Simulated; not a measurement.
Theory: DFT PBE, scalar-relativistic, plane waves, PAW. All cells share a 420 eV cutoff and Γ-centred k meshes spaced about 0.3 Å⁻¹ or finer (0.25 for metals, 2π included). No spin polarisation.

A is a structure of Tl2CdGeTe4 on record, a measured cell (COD). B is the lowest cell that a search over 31 trial structures found, relaxed at this level.

A.

```
Tl Cd Ge Te
1.0
    -4.19125    4.19125    3.53875
     4.19125   -4.19125    3.53875
     4.19125    4.19125   -3.53875
Tl Cd Ge Te
2 1 1 4
Direct
  0.50000 0.00000 0.50000
  0.00000 0.50000 0.50000
  0.50000 0.50000 0.00000
  0.00000 0.00000 0.00000
  0.94972 0.94972 0.34988
  0.05028 0.40016 0.00000
  0.59984 0.59984 0.65012
  0.40016 0.05028 0.00000
```

B.

```
Tl Cd Ge Te
1.0
    -4.31340    4.31340    3.59949
     4.31340   -4.31340    3.59949
     4.31340    4.31340   -3.59949
Tl Cd Ge Te
2 1 1 4
Direct
  0.50000 0.00000 0.50000
  0.00000 0.50000 0.50000
  0.00000 0.00000 0.00000
  0.50000 0.50000 0.00000
  0.89637 0.55208 0.00000
  0.44792 0.44792 0.34429
  0.10363 0.10363 0.65571
  0.55208 0.89637 0.00000
```

**Question.** Relax A in the same way. Is it the structure of B, and which is lower?

**Answer.** A relaxes into the same structure; its volume changes by 7.8 % to 33.51 Å³/atom. The two are level, and the search found it.

Spin–orbit coupling, which can matter for Te and Tl, is left out. Some types were kept out of the candidates beforehand, so the set may lack a known form.

Timing: 3 of the runs behind this (PBE cell relaxation; inputs of 8 atoms) took 41 s to 3.2 min of wall time each, on one thread of AMD EPYC 9R45 (Zen 5). Launch command: `dft run input.yaml --threads 1 --pin off --max-ram 2560MiB --backend cpu --events-out ev --progress --plain --runs-dir out`. The hosts were shared, and the program was a development build.
